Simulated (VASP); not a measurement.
Input of a VASP 6.6.1 run:

The input INCAR:

```
PREC = Accurate
ENCUT = 520
EDIFF = 1E-6
ISMEAR = 0
SIGMA = 0.1
LREAL = False
LASPH = True
NELM = 100
ALGO = Fast
ISIF = 2
LWAVE = False
LCHARG = False
GGA = PS
NBANDS = 18
```

Contents of KPOINTS:

```
regular mesh
0
Gamma
  18 18 18
```

Contents of POSCAR:

```
AgAu
1.0
    1.4402019312      0.8315009726      4.6780747944
   -1.4402019312      0.8315009726      4.6780747944
    0.0000000000     -1.6630019453      4.6780747944
Ag Au
1 1
Direct
    0.0000000000      0.0000000000      0.0000000000
    0.5000000000      0.5000000000      0.5000000000
```

Potentials or basis: VASP PAW PBE potentials, release 64 (Ag, Au).

Run with:

```bash
$ cat potpaw_PBE.64/Ag/POTCAR potpaw_PBE.64/Au/POTCAR > POTCAR
$ mpirun -np 1 vasp_std > vasp.out
```

Problem. Predict the band gap on the k mesh.

Solution. None (metal or under the smearing width).

Problem. What does it give for the pressure?

Solution. -0.3 GPa.

Caveat: the PAW data sets were made with another functional, which shifts forces and pressure a little. The run has no spin-orbit coupling, so splittings on Au are missing.

Run time: the PBEsol single point behind this (2 atoms in its input) took 7.5 min of wall time on one MPI rank of Intel Xeon 6975P-C (Granite Rapids). The host was shared, so the time is rough.
